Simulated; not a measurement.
Relaxed sheet of Sc₂C, cell area A = 9.341 Å²:

```
CELL_PARAMETERS angstrom
3.28420 0.00000 0.00000
-1.64210 2.84420 0.00000
0.00000 0.00000 30.92324
ATOMIC_POSITIONS crystal
Sc 0.33333 0.66667 0.46058
C 0.00000 0.00000 0.50000
Sc 0.66667 0.33333 0.53942
```

Level of theory: DFT PBE+D3(BJ), scalar-relativistic, plane waves, PAW. Settings: cutoff 420 eV, Γ-centred mesh 15×15×1 on the computed 3-atom cell, Gaussian smearing of 0.10 eV; no spin polarisation. The sheet is isolated along c (Coulomb cut-off).

Under strain along y with x held, atoms relaxed, stress positive in compression; ΔE is the free energy at this smearing, of which the stress is the derivative:

```csv
strain (%),σxx (N/m),σyy (N/m),ΔE (meV/cell),thickness (Å)
-2,0.378,2.035,11.64,2.460
+2,-0.243,-1.829,10.92,2.413
```

(1) Which in-plane elastic constants follow from the stresses?

(2) Do the energies agree?

(3) The unstrained thickness between the outer atoms is 2.438 Å. How does it respond?

Results:

(1) Central differences over Δε = 0.04 give C22 = 96.6 N/m from the stress along the strain and C12 = 15.5 N/m from the stress across it. The sheet is hexagonal, so C22 = C11: Poisson's ratio is C12/C11 = 0.16, Young's modulus (C11² − C12²)/C11 = 94 N/m and the shear modulus (C11 − C12)/2 = 40.5 N/m.

(2) The second difference [ΔE(−ε) + ΔE(+ε)]/(A·ε²) = (11.64 + 10.92) meV/(9.341 Å² × 0.0004) × 16.02 N/m per eV/Å² = 96.7 N/m should equal C22 = 96.6 N/m; they differ by 0.1 %, so the two routes agree. The stress in compression and in tension differ in size because of the third-order constants.

(3) d ln t/dε = (2.413 − 2.460)/(2.438 × 0.04) = -0.48: the sheet thins as it is stretched, as its bonds turn towards the plane.

Wall times with 3 atoms in the input, where recorded: PBE+D3(BJ) cell relaxation (2 runs), 57 to 65 s each; PBE+D3(BJ) relaxation (3 runs), 76 to 86 s each. They ran on one thread (processor not recorded). Launch command: `dft run input.yaml --threads 1 --pin off --max-ram 3072MiB --backend cpu --events-out ev --progress --plain --runs-dir out`. Each time covers all that its run computed. The program was a development build.
